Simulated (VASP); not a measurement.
Runs of VASP 6.6.1 on AlClO. It takes space group Pm (No. 6, monoclinic). Conventional cell: a = 3.620 Å, b = 3.610 Å, c = 7.670 Å, α = 90.00°, β = 90.00°, γ = 90.00°. Al (site symmetry m) has 2 O at 1.81 Å as nearest neighbours. Around Al (site symmetry m) lie 1 O at 1.51 Å. Cl (site symmetry m) is surrounded by 2 Al at 2.52 Å and 1 O at 2.78 Å. Around Cl (site symmetry m) lie 2 Al at 2.52 Å and 1 O at 2.76 Å. O (site symmetry m) has 1 Al at 1.51 Å as nearest neighbours. Around O (site symmetry m) lie 4 Al at 1.81 to 2.06 Å. 

| cell | gap on the mesh (eV) | pressure (GPa) | largest force (eV/Å) |
| --- | --- | --- | --- |
| atom 5 (O) moved -0.300 Å along Cartesian [0 1 0] | 3.30 | 2.3 | 12.37 |
| atom 5 (O) moved +0.188 Å along Cartesian [0 1 0] | 3.42 | -1.8 | 6.24 |
| atom 5 (O) moved -0.150 Å along Cartesian [0 1 0] | (b) | -2.7 | (a) |
| atom 5 (O) moved +0.037 Å along Cartesian [0 1 0] | 3.50 | -4.1 | 2.94 |

Alike in all rows: task single point; level PBE+D3(BJ); potentials or basis VASP PAW PBE potentials, release 64 (Al, Cl, O); no spin polarisation; k mesh 6 × 6 × 4; cutoff (eV) 520; smearing gaussian 0.05 eV.

Question: Estimate the missing entries.

Answer: (a) 4.74; (b) 3.45.

Caveats: forces of over 1 eV/Å show positions far from the minimum, so gaps and moduli don't describe the material at rest.

A k mesh can miss the band edges.

Cost: 4 timed runs behind this (PBE+D3(BJ) single point; inputs of 6 atoms) took 71 to 79 s of wall time each, on one MPI rank of Intel Xeon Platinum 8559C (Emerald Rapids). Launch command: `mpirun -np 1 vasp_std > vasp.out`. The hosts were shared with other jobs.
